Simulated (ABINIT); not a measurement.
The system is YS.

```
Y S
1.0
     0.00000    2.74365    2.74365
     2.74365    0.00000    2.74365
     2.74365    2.74365    0.00000
Y S
1 1
Direct
  0.50000 0.50000 0.50000
  0.00000 0.00000 0.00000
```

| Property | Result |
| --- | --- |
| Program | ABINIT 10.8.3 (patched build) |
| Task | relaxation of cell and atoms |
| Functional | LDA |
| Potentials or basis | PseudoDojo NC SR LDA v0.4.1 standard |
| Cutoff | 980 eV |
| k mesh | 6 × 6 × 6 |
| Occupations | fermi-dirac, width 0.05 eV |
| Spin | no spin polarisation |

At the start: pressure -4.0 GPa; volume 20.65 Å³/atom.

Question: Where does the relaxation end?

Answer: Over 5 steps the energy falls by 10.1 meV/atom and the volume is 19.87 Å³/atom (-3.8 %); space group Fm-3m (No. 225, to 0.05 Å).

The path:
| step | energy change (eV) | largest force (eV/Å) | pressure (GPa) | volume (Å³) |
| --- | --- | --- | --- | --- |
| 1 | 0.0000 | 0.0000 | -3.96 | 41.31 |
| 2 | -0.0105 | 0.0000 | -2.80 | 40.81 |
| 3 | -0.0201 | 0.0000 | 0.16 | 39.67 |
| 4 | -0.0202 | 0.0000 | -0.01 | 39.73 |
| 5 | -0.0202 | 0.0000 | 0.00 | 39.73 |

Final structure:
```xyz
2
Lattice="0.0000 2.7083 2.7083 2.7083 0.0000 2.7083 2.7083 2.7083 0.0000" Properties=species:S:1:pos:R:3 pbc="T T T"
Y     2.7083    2.7083    2.7083
S     0.0000    0.0000    0.0000
```

Run time: the LDA cell relaxation behind this (2 atoms in its input) took 25 s (wall time) on 4 MPI ranks of Arm Neoverse V2. Launch command: `mpirun --bind-to none -np 4 abinit run.abi > log 2>&1`. The host was shared with other jobs.
